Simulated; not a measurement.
## In₂Au as a strained film

Method: DFT PBEsol, scalar-relativistic, plane waves, PAW. Run with 420 eV cutoff, 8×8×6 k-mesh, Gaussian smearing of 0.10 eV, no spin polarisation.

Starting point, cell and atoms relaxed:

```yaml
crystal:
  lattice:
    - [3.26999, 3.26999, 0.00000]
    - [-3.26999, 3.26999, 0.00000]
    - [0.00000, 0.00000, 6.53998]
  atoms:
    - { symbol: In, position: [0.00000, 0.50000, 0.75000] }
    - { symbol: In, position: [0.50000, 0.00000, 0.75000] }
    - { symbol: In, position: [0.50000, 0.00000, 0.25000] }
    - { symbol: In, position: [0.00000, 0.50000, 0.25000] }
    - { symbol: Au, position: [0.00000, 0.00000, 0.00000] }
    - { symbol: Au, position: [0.50000, 0.50000, 0.50000] }
```

The a-b plane is strained alike in both directions, as on a substrate, while c and the atoms relax within the symmetry that the strain leaves. Stress is positive in compression; energies are free energies at the smearing used, per atom. In a metal the modulus and the response of c depend on the k mesh and the smearing, and in simple metals such as Al they can be off by tens of per cent.

Spin–orbit coupling is left out, which can shift energies with elements as heavy as these.

```csv
strain (%),c (Å),σ in plane (GPa),ΔE (meV/atom)
-4.0,6.8430,4.15,26.69
-2.0,6.6515,2.37,7.03
+0.0,6.5400,-0.07,0.00
+2.0,6.4075,-2.03,6.07
+4.0,6.2758,-3.34,21.71
```

Problem. Get the biaxial modulus twice, from the stresses and from the energies of the innermost pair.

Solution. From stress: M = −Δσ/Δε = (2.37 − (-2.03)) / 0.040 = 110 GPa. Two in-plane directions each store σε/2, so the energy density is Mε²: M = (mean ΔE)/(V ε²) = 6.55 meV / (23.310 Å³ × 0.020²) × 0.16022 GPa Å³/meV = 113 GPa. The two differ by 2 %: energies of a few meV carry noise.

Problem. How well does Mε², with M from the stresses, predict the outermost points?

Solution. 25.6 meV predicted against 26.7 computed at -4.0 %; 25.6 meV predicted against 21.7 computed at +4.0 %. The departures hold terms beyond second order and the noise of the energies.

Problem. How does c respond, and up to what thickness can a film with 1 % or 2 % misfit stay coherent on a thick substrate?

Solution. c answers with ε_c = −0.93 ε. In an isotropic solid that ratio is 2ν/(1 − ν), so ν = r/(2 + r) = 0.32. A film of thickness h stores Mε²h per area, 11.0 mJ/m² per nm at 1 %. The Matthews–Blakeslee balance for pure edge misfit dislocations, h = b/(8πf(1 + ν)) × (ln(h/b) + 1), with b taken as the in-plane vector a = 4.62 Å, solved by iteration, gives 4.6 nm at f = 1 % and 1.5 nm at 2 %. This is an isotropic estimate in which the moduli cancel; the real Burgers vector, glide system, anisotropy and slow kinetics can shift it by a factor of a few, mostly upward.

Wall time of the runs with 6 atoms in the input, where recorded: PBEsol single point, 21 s; PBEsol cell relaxation (4 runs), 2.2 to 2.7 min each. They ran on one thread (processor not recorded). Launch command of the longest: `dft run input.yaml --threads 1 --pin off --max-ram 1331MiB --backend cpu --events-out ev --progress --plain --runs-dir out`. This isn't a like-for-like benchmark. The program was a development build.
